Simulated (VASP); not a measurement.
# GaAs (Imm2) in VASP: a series of runs

The runs below take GaAs through single point, with r2SCAN.

All numbers are computed with VASP 6.6.1; they aren't measurements. Logs are shortened: lines on timing, memory, paths and dates and some standing lists are left out, and cuts for length are marked.

### Step 1. The crystal as given

The structure is orthorhombic, space group Imm2 (No. 44). The conventional cell has a = 4.956 Å, b = 5.263 Å, c = 2.970 Å, α = 90.00°, β = 90.00°, γ = 90.00°. As (site symmetry mm2) has 4 Ga at 2.67 to 2.69 Å and 2 As at 2.97 Å as nearest neighbours. Around Ga (site symmetry mm2) lie 4 As at 2.67 to 2.69 Å and 2 Ga at 2.97 Å.

Measurements of this composition are mostly on another form, of space group No. 216.

### Step 2. Single point, r2SCAN

Input file INCAR:

```
ADDGRID  = F            
ALGO     = Normal         # electronic algorithm
EDIFF    = 1E-6           # SCF threshold, eV
ENCUT    = 300            # plane-wave cutoff, eV
ISIF     = 2              # what is computed and relaxed
ISMEAR   = 0              # smearing method
LASPH    = T              # aspherical terms in the spheres
LCHARG   = F              # write CHGCAR
LMIXTAU  = T            
LREAL    = F              # projectors in reciprocal space
LWAVE    = F              # write WAVECAR
METAGGA  = R2SCAN         # meta-GGA
NBANDS   = 16             # bands
NELM     = 100            # most SCF steps
PREC     = Accurate       # precision mode
SIGMA    = 0.05           # smearing width, eV
```

Input file KPOINTS:

```
k-points
0
Gamma
  5 5 5
```

Input file POSCAR:

```
GaAs
1.0
   -2.4780500000      2.6317040000      1.4848330000
    2.4780500000     -2.6317040000      1.4848330000
    2.4780500000      2.6317040000     -1.4848330000
As Ga
1 1
Direct
    0.9352960000      0.9226170000     -0.0160280000
    0.5929210000      0.1123900000      0.5106690000
```

Potentials or basis: VASP PAW PBE potentials, release 64 (As, Ga_d).

Command:

```console
$ cat potpaw_PBE.64/As/POTCAR potpaw_PBE.64/Ga_d/POTCAR > POTCAR
$ mpirun -np 1 vasp_std > vasp.out
```

OUTCAR:

```text
EDIFF = 1E-6
   ENCUT = 300
   ISIF = 2
   ISMEAR = 0
   LASPH = T
   LREAL = F
   METAGGA = R2SCAN
   NELM = 100
   PREC = Accurate

 Found     63 irreducible k-points:

 Following reciprocal coordinates:
            Coordinates               Weight
  0.000000  0.000000  0.000000      1.000000
  0.200000  0.000000  0.000000      2.000000
  0.000000  0.200000 -0.200000      2.000000
  0.400000  0.000000  0.000000      2.000000
  0.000000  0.400000 -0.400000      2.000000
 -0.000000  0.200000  0.000000      2.000000
   k-points           NKPTS =     63   k-points in BZ     NKDIM =     63   number of bands    NBANDS=     16
   number of dos      NEDOS =    301   number of ions     NIONS =      2
   total plane-waves  NPLWV =  13824
   dimension x,y,z NGX =    24 NGY =   24 NGZ =   24
   dimension x,y,z NGXF=    48 NGYF=   48 NGZF=   48
   ions per type =               1   1
   NGX,Y,Z   is equivalent  to a cutoff of  10.21, 10.21, 10.21 a.u.
   NGXF,Y,Z  is equivalent  to a cutoff of  20.42, 20.42, 20.42 a.u.
 SYSTEM =  unknown system
   PREC   = accura    normal or accurate (medium, high low for compatibility)
   ISTART =      0    job   : 0-new  1-cont  2-samecut
   ICHARG =      2    charge: 1-file 2-atom 10-const
   ISPIN  =      1    spin polarized calculation?
   LNONCOLLINEAR =      F non collinear calculations
   LSORBIT =      F    spin-orbit coupling
   LASPH  =      T    aspherical Exc in radial PAW
   ENCUT  =  300.0 eV  22.05 Ry    4.70 a.u.   5.52  5.52  5.52*2*pi/ulx,y,z
   NELM   =    100;   NELMIN=  2; NELMDL= -5     # of ELM steps
   EDIFF  = 0.1E-05   stopping-criterion for ELM
   LREAL  =      F    real-space projection
   EDIFFG = 0.1E-04   stopping-criterion for IOM
   NSW    =      0    number of steps for IOM
   IBRION =     -1    ionic relax: 0-MD 1-quasi-New 2-CG
   NFREE  =      0    steps in history (QN), initial steepest desc. (CG)
   ISIF   =      2    stress and relaxation
   ISYM   =      2    0-nonsym 1-usesym 2-fastsym
   POTIM  = 0.5000    time-step for ionic-motion
   TEBEG  =    0.0;   TEEND  =   0.0 temperature during run
   PSTRESS=    0.0 pullay stress
   NELECT =      18.0000    total number of electrons
   NUPDOWN=      -1.0000    fix difference up-down
   EMIN   =  10.00;   EMAX   =-10.00  energy-range for DOS
   EFERMI =   0.00;   METHOD = LEGACY
   ISMEAR =     0;   SIGMA  =   0.05  broadening in eV -4-tet -1-fermi 0-gaus
   EFERMI_NEDOS =   21; number of points for ismear=-14 and -15
   IALGO  =     38    algorithm
   IMIX   =      4    mixing-type and parameters
     AMIX     =   0.40;   BMIX     =  1.00
     AMIX_MAG =   1.60;   BMIX_MAG =  1.00
  volume/ion in A,a.u.               =      19.37       130.69
  Fermi-wavevector in a.u.,A,eV,Ry     =   1.268053  2.396273 21.877605  1.607959
  Thomas-Fermi vector in A             =   2.401168
   LORBIT       =      0    0 simple, 1 ext, 2 COOP (PROOUT), +10 PAW based schemes
   METAGGA = R2SCAN    functional components
   LHFCALC =     F    Hartree Fock is set to
   AEXX    =    0.0000 exact exchange contribution
   IVDW    =     0    specifies the selected vdW correction
   LEPSILON=     F    determine dielectric tensor
   LRPA    =     F    only Hartree local field effects (RPA)
 non-spin polarized calculation
 Gauss-broadening in eV      SIGMA  =   0.05
  energy-cutoff  :      300.00
  volume of cell :       38.73
 maximum number of plane-waves:       466
 NGX is ok and might be reduce to    24
   NGX = 11   NGY = 11   NGZ = 11

 number of electron      18.0000004 magnetization

 Free energy of the ion-electron system (eV)
  ---------------------------------------------------
  ext. energy  EPLUGINS =         0.00000000
  ---------------------------------------------------
  free energy    TOTEN  =       -25.88077320 eV

  energy without entropy =      -25.87752783  energy(sigma->0) =      -25.87915052

 E-fermi :   5.4774     XC(G=0): -11.4371

 val. band max:        5.4741058687   @ k =  -0.2000  -0.2000   0.2000
 cond. band min:       5.4907207157   @ k =  -0.0000   0.0000   0.2000
 fundamental gap:      0.0166148470
 Fermi energy:         5.4773786265

 k-point     1 :       0.0000    0.0000    0.0000
  band No.  band energies     occupation
      1     -10.1570      2.00000
      2      -9.9909      2.00000
      3      -9.9893      2.00000
      4      -9.9605      2.00000
      5      -9.9380      2.00000
      6      -8.5547      2.00000
[... 8 lines left out ...]
     15      16.6304      0.00000
     16      17.8248      0.00000

 k-point     2 :       0.2000    0.0000    0.0000
  band No.  band energies     occupation
      1     -10.0786      2.00000
      2     -10.0063      2.00000
      3      -9.9974      2.00000
      4      -9.9757      2.00000
      5      -9.9651      2.00000
      6      -7.7153      2.00000
[... 8 lines left out ...]
     15      15.0099      0.00000
     16      18.9374      0.00000

 k-point     3 :       0.0000    0.2000   -0.2000
  band No.  band energies     occupation
      1     -10.0791      2.00000
      2     -10.0053      2.00000
      3      -9.9973      2.00000
      4      -9.9755      2.00000
      5      -9.9659      2.00000
      6      -7.7163      2.00000
[... 8 lines left out ...]
     15      15.0233      0.00000
     16      18.9355      0.00000

 k-point     4 :       0.4000    0.0000    0.0000
  band No.  band energies     occupation
      1     -10.0737      2.00000
      2     -10.0409      2.00000
      3     -10.0080      2.00000
      4      -9.9444      2.00000
      5      -9.9311      2.00000
      6      -5.5124      2.00000
[... 8 lines left out ...]
     15      15.8707      0.00000
     16      19.8112      0.00000

 k-point     5 :       0.0000    0.4000   -0.4000
  band No.  band energies     occupation
      1     -10.0733      2.00000
      2     -10.0423      2.00000
      3     -10.0069      2.00000
      4      -9.9453      2.00000
      5      -9.9307      2.00000
      6      -5.5189      2.00000
[... 8 lines left out ...]
     15      15.8957      0.00000
     16      19.8448      0.00000

 k-point     6 :      -0.0000    0.2000    0.0000
  band No.  band energies     occupation
      1     -10.0773      2.00000
      2     -10.0152      2.00000
      3      -9.9888      2.00000
      4      -9.9860      2.00000
      5      -9.9581      2.00000
      6      -7.6817      2.00000
[... 8 lines left out ...]
     15      16.0817      0.00000
     16      16.1165      0.00000

 [... further k-points ...]
[... 5 lines left out ...]
  --------------------------------------------------------------------------------------
  -------------------------------------------------------------------------------------
  Total       -0.8656631     -1.5158895      0.8429156     -0.0517959     -0.0193559      0.4070524
  in kB      -35.8075648    -62.7037374     34.8666292     -2.1425006     -0.8006454     16.8374451
  external PRESSURE =     -21.2148910 kB  Pullay stress =       0.0000000 kB

 VOLUME and BASIS-vectors are now :
 -----------------------------------------------------------------------------
  energy-cutoff  :      300.00
  volume of cell :       38.73
      direct lattice vectors                 reciprocal lattice vectors
    -2.478050000  2.631704000  1.484833000     0.000000000  0.189990972  0.336738206
     2.478050000 -2.631704000  1.484833000     0.201771554  0.000000000  0.336738206
     2.478050000  2.631704000 -1.484833000     0.201771554  0.189990972  0.000000000

 POSITION                                       TOTAL-FORCE (eV/Angst)
 -----------------------------------------------------------------------------------
      2.40691      2.62289      1.29766         0.299503     -0.031931      0.095994
      0.07468      2.60855      0.28901        -0.299503      0.031931     -0.095994
 -----------------------------------------------------------------------------------
    total drift:                                0.006339     -0.002471      0.003034

  FREE ENERGIE OF THE ION-ELECTRON SYSTEM (eV)
  ---------------------------------------------------
  free  energy   TOTEN  =       -25.8807732038 eV

  energy  without entropy=      -25.8775278332  energy(sigma->0) =      -25.87915052
```

Run time: 35 s. Hardware: 1 thread of Intel Xeon 6975P-C (Granite Rapids), shared host; peak memory 0.15 GiB.

The run converged, but some of its settings lie outside the range that counts as converged, so its numbers aren't taken as properties of the crystal.

Results:

```yaml
Free_energy: -25.8808 eV
Largest_force: 0.316 eV/Å
Band_gap_on_the_k_mesh: none (metal or under the smearing width)
```

Caveat: the k mesh is coarse (spacing up to 0.49 Å⁻¹), so the values aren't converged; the cutoff is under 1.25 times the usual one of these potentials, so pressure, stress and relaxed cells hold a basis-set (Pulay) error; the PAW data sets were made with another functional, which shifts forces and pressure a little.

### Step 3. Single point, r2SCAN

Changes to INCAR since step 2:

```diff
@@ -3,3 +3,3 @@
 EDIFF    = 1E-6           # SCF threshold, eV
-ENCUT    = 300            # plane-wave cutoff, eV
+ENCUT    = 500            # plane-wave cutoff, eV
 ISIF     = 2              # what is computed and relaxed
```

Input file KPOINTS:

```
k-points
0
Gamma
  4 4 4
```

Input file POSCAR:

```
GaAs
1.0
   -2.4780500000      2.6317040000      1.4848330000
    2.4780500000     -2.6317040000      1.4848330000
    2.4780500000      2.6317040000     -1.4848330000
As Ga
1 1
Direct
    0.9524160000      0.9524160000      0.0000000000
    0.6020630000      0.1020630000      0.5000000000
```

Potentials or basis: VASP PAW PBE potentials, release 64 (As, Ga_d).

Command:

```console
$ cat potpaw_PBE.64/As/POTCAR potpaw_PBE.64/Ga_d/POTCAR > POTCAR
$ mpirun -np 1 vasp_std > vasp.out
```

Wall time 29 s (1 thread of Intel Xeon 6975P-C (Granite Rapids), shared host); peak memory 0.17 GiB.

These settings aren't checked as converged: the numbers below hold their error.

What came out:

| Property | Result |
| --- | --- |
| Free energy | -26.1443 eV |
| Pressure | -4.0 GPa |
| Largest force | 0.078 eV/Å |
| Band gap on the k mesh | none (metal or under the smearing width) |

Caveat: the k mesh is coarse (spacing up to 0.62 Å⁻¹), so the values aren't converged; the PAW data sets were made with another functional, which shifts forces and pressure a little.

### Step 4. The reference run

An earlier run on the cell as given: functional PBE; potentials or basis VASP PAW PBE potentials, release 64 (As, Ga_d); cutoff 520 eV; k mesh 10 × 10 × 10; occupations fermi-dirac, width 0.05 eV; no spin polarisation.

* Pressure: 0.0 GPa
* Largest force: 0.014 eV/Å
* Band gap on the k mesh: none (metal or under the smearing width)
